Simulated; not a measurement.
# EuSe, space group Pm-3m: a scan of the Hubbard U

Computed with an electronic-structure code through its Python package.

Contents of `euse.vasp`:
```text
EuSe
1.0
   3.77602200    0.00000000    0.00000000
   0.00000000    3.77602200    0.00000000
   0.00000000    0.00000000    3.77602200
Eu Se
1 1
Direct
   0.00000000    0.00000000    0.00000000
   0.50000000    0.50000000    0.50000000
```

Typed at the interpreter:
```pycon
>>> from dataclasses import dataclass
>>> import dft as az
>>> from ase.io import read
>>> import numpy as np
>>> @dataclass(frozen=True)
... class RunConfig:
...     xc: str = 'PBEsol'
...     mesh: tuple[int, ...] = (9, 9, 9)
...     smearing: str = 'Fermi-Dirac'
...     width_ev: float = 0.1
...
>>> cfg = RunConfig()
>>> def count_gap(report):
...     # lowest empty less highest filled band, counting bands; zero where they overlap
...     return max(report.get('gap_by_band_count_ev') or 0.0, 0.0)
...
>>> atoms = read('euse.vasp', format='vasp')
>>> structure = az.Crystal.from_ase(atoms).moments(Eu=9.1)
>>> structure.resolved().sites[-1]
Site(symbol='Se', position=(0.5, 0.5, 0.5), moment=None, axis=None, held=None, saved=None)
>>> calculation = (
...     structure.calculation()
...     .functional(cfg.xc)
...     .kpoints(*cfg.mesh)
...     .occupations(cfg.smearing, width=cfg.width_ev)
...     .spin('collinear')
...     .band_table()
... )
>>> rows = []
>>> for u in [1.0, 3.0, 5.0, 7.0]:
...     summary = calculation.hubbard('Eu', 'f', u_eff=u).run().report
...     shell = summary['hubbard']['n_scf']
...     rows.append((u, count_gap(summary), sum(shell) / len(shell), max(abs(m) for m in summary['site_moments_mub']), summary['n_iterations']))
...
DeckWarning: basis.ecutwfc = 420 eV, auto-derived from the records' recommended cutoffs: set by Eu (normal level)
DeckWarning: the search for the orbital order before the SCF starts Eu (site 0, from 0) with 6.32 μB on its 4f shell, in the place of the 9.10 μB that the input gives it: the given moment's sign is kept, and its size can only select the number of f electrons. To start from spheres of the given moment, without the search, type scf.initial_density.shell_occupations: []
>>> for row in rows:
...     print('; '.join(f'{name} = {round(v, 4) if isinstance(v, float) else v}' for name, v in zip(['U_eff eV', 'gap by band count eV', 'Eu f occupation (projector)', 'largest moment muB', 'iterations'], row)))
...
U_eff eV = 1.0; gap by band count eV = 0.0; Eu f occupation (projector) = 6.9178; largest moment muB = 6.8887; iterations = 14
U_eff eV = 3.0; gap by band count eV = 0.0; Eu f occupation (projector) = 6.9762; largest moment muB = 6.9228; iterations = 23
U_eff eV = 5.0; gap by band count eV = 0.254; Eu f occupation (projector) = 6.9913; largest moment muB = 6.9347; iterations = 20
U_eff eV = 7.0; gap by band count eV = 0.3943; Eu f occupation (projector) = 6.9964; largest moment muB = 6.9409; iterations = 22
>>> print('eigenvalues of the first occupation matrix at the last U, by spin:')
eigenvalues of the first occupation matrix at the last U, by spin:
>>> for channel in summary['hubbard']['n_eig'][0]:
...     print('  ', ' '.join(f'{n:.3f}' for n in channel))
...
   0.996 0.996 0.996 0.998 0.999 0.999 0.999
   0.001 0.001 0.001 0.001 0.001 0.001 0.004
```

From U = 1 to 7 eV the largest site moment goes from 6.89 to 6.94 μB.

Open f shells: with a Hubbard U, without spin-orbit coupling; the state reached hangs on the start and needn't be the lowest. A gap by band count of zero or less means overlapping bands, a metal. The structure comes from a database of computed cells and needn't be a stable or known phase. Gaps and levels are Kohn-Sham values on a finite set of k-points, without spin-orbit coupling. Warnings are shown shortened and without file and line. Shell occupations and the effect of U depend on the projectors; a run with no .spin step is spin-unpolarised, and each U may end in a state that isn't the lowest. Finished in 3.3 min on 1 thread of Intel(R) Xeon(R) Platinum 8488C (Sapphire Rapids), with other jobs on the host, peak memory 0.62 GiB.
